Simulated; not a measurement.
# A point defect in SiC

All numbers below come from DFT PBE, scalar-relativistic, plane waves, PAW. Run with 420 eV cutoff, 2×2×2 k-mesh, Gaussian smearing of 0.01 eV, collinear spin in charge 0 alone.

Host crystal, relaxed:

```yaml
crystal:
  lattice:
    - [3.09412, 0.00000, 0.00000]
    - [-1.54706, 2.67959, 0.00000]
    - [0.00000, 0.00000, 10.12934]
  atoms:
    - { symbol: Si, position: [0.66667, 0.33333, 0.93784] }
    - { symbol: Si, position: [0.33333, 0.66667, 0.43784] }
    - { symbol: Si, position: [0.00000, 0.00000, 0.68790] }
    - { symbol: Si, position: [0.00000, 0.00000, 0.18790] }
    - { symbol: C, position: [0.66667, 0.33333, 0.74981] }
    - { symbol: C, position: [0.33333, 0.66667, 0.24981] }
    - { symbol: C, position: [0.00000, 0.00000, 0.50045] }
    - { symbol: C, position: [0.00000, 0.00000, 0.00045] }
```

Supercell of 32 atoms, rows in host cell vectors: 0 -2 0; -2 0 0; 0 0 -1. Atoms relax at the host's cell from a start displaced at random by 0.06 Å near the defect, so other minima may exist. The cell is small, so energies carry finite-size errors of tenths of an eV. The host's Kohn–Sham gap is 2.22 eV. Atoms are taken from and returned to the elements' standard states. Charged cells are corrected for image charges with the computed static dielectric tensor (mean 10.6) and aligned with the host's potential at far atoms (alignment terms reach 0.01 eV). No band-filling term is added, and the Fermi level counts from the host's valence band top.

Starting moments were lost in some runs.

The defect is a foreign atom on a C site at (0.667, 0.333, 0.750) of the host cell.

```tsv
charge	E_f at the valence band top (eV)	over the neutral state (eV)	moment (μB)	largest move (Å)	atoms near the site
+1	-2.04	-1.81	0.00	0.03	3 Si at 1.92 Å, 1 Si at 1.94 Å
0	-0.23	0.00	0.00	0.05	1 Si at 1.93 Å, 3 Si at 1.94 Å
```

Among the charges computed the stable one is +1 at the valence band top, changing to 0 at 1.81 eV. In charge 0 the cell has partly filled bands: a level of the defect may be part filled, the carrier may sit in the host's bands, or levels may cross between the k points, so transitions that involve it are doubtful. Other sites of the defect weren't tried.

(1) Which element is it? Judge by the nearest distance in charge 0 and covalent radii.
A. Hg
B. N
C. Ba
D. Rh
E. Rb

## Answers

(1) B. The nearest neighbour is Si at 1.93 Å, and the summed covalent radii with Si are 3.26 Å for Ba, 2.43 Å for Hg, 1.82 Å for N, 3.31 Å for Rb, 2.53 Å for Rh, so N fits best. Bonds can miss such sums by a tenth of an ångström or more.

Cost: 3 runs of about 6.7 core-minutes in all, on Intel Xeon Platinum 8488C (Sapphire Rapids) (shared hosts).